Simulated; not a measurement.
**VAu4 (I4/m): equation of state**

One table from this session's results is given with a row withheld; the runs are named, their logs left out.

Method: DFT PBE, scalar-relativistic, plane waves, PAW.

Spin polarisation is switched off on purpose; where the compound carries moments, volume, stiffness and gap are then not the real material's.

## The structure to begin with

It takes space group I4/m (No. 87, tetragonal). The conventional cell has a = 6.508 Å, b = 6.508 Å, c = 4.010 Å, α = 90.00°, β = 90.00°, γ = 90.00°. V (site symmetry 4/m) is surrounded by 12 Au at 2.85 to 2.90 Å. Around Au (site symmetry m) lie 9 Au at 2.81 to 3.02 Å and 3 V at 2.85 to 2.90 Å.

Structure file:

```cif
data_structure
_symmetry_space_group_name_H-M 'P 1'
_symmetry_Int_Tables_number 1
_cell_length_a 5.0193
_cell_length_b 5.0193
_cell_length_c 5.0193
_cell_angle_alpha 99.179
_cell_angle_beta 99.179
_cell_angle_gamma 132.918
_cell_volume 84.90
loop_
_atom_site_label
_atom_site_type_symbol
_atom_site_fract_x
_atom_site_fract_y
_atom_site_fract_z
_atom_site_occupancy
V1 V 0.00000 0.00000 0.00000 1
Au1 Au 0.60540 0.20656 0.81196 1
Au2 Au 0.39460 0.79344 0.18804 1
Au3 Au 0.20656 0.39460 0.60115 1
Au4 Au 0.79344 0.60540 0.39885 1
```

An earlier run at PBE left this cell at 16.980 Å³/atom and 0.01 GPa (12×12×12 mesh).

Volume factors to run: 0.980, 1.020, 0.960, 1.040.

The first run:

Input file input.yaml:

```yaml
crystal:
  lattice:
    - [-3.2319622602, 3.2319622602, 1.9912974206]
    - [3.2319622602, -3.2319622602, 1.9912974206]
    - [3.2319622602, 3.2319622602, -1.9912974206]
  atoms:
    - { symbol: V, position: [0.0, 0.0, 0.0] }
    - { symbol: Au, position: [0.6054013247, 0.2065555701, 0.8119568948] }
    - { symbol: Au, position: [0.3945986753, 0.7934444299, 0.1880431052] }
    - { symbol: Au, position: [0.2065555701, 0.3945986753, 0.6011542455] }
    - { symbol: Au, position: [0.7934444299, 0.6054013247, 0.3988457545] }
basis:
  ecutwfc: 420
  ecutrho_ratio: 4
kpoints:
  mp_grid: { grid: [12, 12, 12] }
hamiltonian:
  xc: pbe
scf:
  occupations: { method: gaussian, width: 0.05 }
output:
  forces: true
  stress: true
  eigenvalues: true
relax:
  f_tol: 0.01
  max_steps: 40
  cell: { stress_tol: 0.1, fix: [volume] }
```

Launch:

```
dft run input.yaml --threads 1 --pin off --max-ram 2560MiB --backend cpu --events-out ev --progress --plain --runs-dir out
```

Among the steps run: Volume × 0.980; Volume × 1.020; Scaling the volume by 0.960; Volume × 1.040.

One of the session's tables, all rows but one given; the rest of the session is left out.

It belongs to the step «Energy and pressure against volume». 

```
volume (Å³/atom)  energy (meV/atom)  pressure (GPa)
          16.301              14.22            7.05
          16.640               3.39            3.30
          16.980               0.00            0.01
          17.319                  ?               ?
          17.659              11.92           -5.36
```

Estimate the missing values for volume (Å³/atom) = 17.319.

Worked estimate for «energy (meV/atom)». A straight line through the neighbours (16.980, 0.00) and (17.659, 11.92) gives 0.00 + (11.92 − 0.00) × (17.319 − 16.980) / (17.659 − 16.980) = 5.95; a parabola fitted to 3 rows on both sides gives 2.84.

The run gave: energy (meV/atom): 3.12; pressure (GPa): -2.86. In «energy (meV/atom)» the line misses by +2.83 and the parabola by -0.28.

Cost: 5 of the runs behind this (inputs of 5 atoms) took 4.4 to 7.8 min of wall time each (median 4.9 min), on one thread of AMD EPYC 7R43 (Zen 3). The hosts were shared, and the program was a development build.
